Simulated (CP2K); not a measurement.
## AlRh under changes of volume

One of the cells (13.196 Å³/atom); the others are scaled copies at fixed shape and fractional positions:

```xyz
2
Lattice="2.9773 0.0000 0.0000 0.0000 2.9773 0.0000 0.0000 0.0000 2.9773" Properties=species:S:1:pos:R:3 pbc="T T T"
Rh    1.4887    1.4887    1.4887
Al    0.0000    0.0000    0.0000
```

The cell comes from a database or a generator and needn't be the stable form of this composition.

```yaml
Program: CP2K 2026.2
Functional: r2SCAN
Potentials_or_basis: POTENTIAL_UZH Rh GTH-SCAN-q17, Al GTH-SCAN-q3; TZVP-MOLOPT-SCAN-GTH basis
Density_cutoff: 9184 eV
k_mesh: 9 × 9 × 9
Occupations: fermi-dirac, width 0.01 eV
Spin: no spin polarisation
```

| volume (Å³/atom) | energy over the lowest point (meV/atom) | pressure (GPa) |
| --- | --- | --- |
| 12.404 | 71.45 | 22.0 |
| 12.668 | 40.29 | 15.9 |
| 12.932 | 18.36 | 10.4 |
| 13.196 | ? | ? |
| 13.460 | 0.00 | 1.1 |
| 13.724 | 1.57 | -2.9 |
| 13.988 | 9.35 | -6.5 |

Question: What does the run at 13.196 Å³/atom give?

Answer: Energy over the lowest point 5.33 meV/atom; pressure 5.5 GPa.

Worked out: A Birch-Murnaghan fit of order 3 (a polynomial in V^(-2/3)) to the other rows has its minimum at 13.53 Å³/atom with B0 = V·E''(V) = 210 GPa and B' = 4.5. It gives 5.36 meV/atom at 13.196 Å³/atom, against the run's 5.33, and -dE/dV = 5.5 GPa, against 5.5.

Energies are extrapolated to zero smearing.

Caveats: the basis of atomic orbitals isn't converged, which shifts pressures, moduli and gaps.

Timing: 7 timed runs behind this (r2SCAN single point; inputs of 2 atoms) took 95 s to 1.8 min of wall time each (median 1.7 min), on one thread of Arm Neoverse V2. Launch command: `OMP_NUM_THREADS=1 cp2k.psmp -i alrh_eos.inp -o alrh_eos.out`. The hosts were shared, so the times are rough.
